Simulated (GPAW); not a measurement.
# TiNi: single point with PBE

The system is TiNi.

```
CELL_PARAMETERS angstrom
2.98807 0.00000 0.00000
0.00000 2.98807 0.00000
0.00000 0.00000 2.98807
ATOMIC_POSITIONS crystal
Ni 0.00000 0.00000 0.00000
Ti 0.50000 0.50000 0.50000
```

The cell comes from a database or a generator and needn't be the stable form of this composition.

| Property | Result |
| --- | --- |
| Program | GPAW 26.7.0 |
| Task | single point |
| Functional | PBE |
| Potentials or basis | GPAW PAW data sets (gpaw-data 1.2.1) |
| Cutoff | 600 eV |
| Basis | pw |
| k mesh | 9 × 9 × 9 |
| Occupations | gaussian, width 0.015 eV |
| Spin | collinear spin, ferromagnetic start |
| Starting moments | [1.0, 1.0] μB |

```
Pressure               : 4.1 GPa
Band gap on the k mesh : none (metal or under the smearing width)
Net moment             : 0.35 μB per cell
Site moments           : Ni +0.15; Ti +0.13 μB
```

Levels at points of the mesh, in eV from the Fermi level:
Spin up:
| k point | band 10 | band 11 | band 12 | band 13 | band 14 | band 15 | band 16 | band 17 | band 18 | band 19 |
| --- | --- | --- | --- | --- | --- | --- | --- | --- | --- | --- |
| (0.00, 0.00, 0.00) | -4.02 | -2.05 | -2.05 | -2.05 | 0.38 | 0.38 | 2.55 | 2.55 | 2.55 | 8.57 |
Spin down:
```tsv
k point	band 10	band 11	band 12	band 13	band 14	band 15	band 16	band 17
(0.00, 0.00, 0.00)	-3.85	-1.96	-1.96	-1.96	0.56	0.56	2.69	2.69
```

Wall time 55 s on 1 thread of Arm Neoverse V1 (shared host), peak memory 0.17 GiB.

Caveat: the stock nickel data set gives pressures a few GPa off other programs.
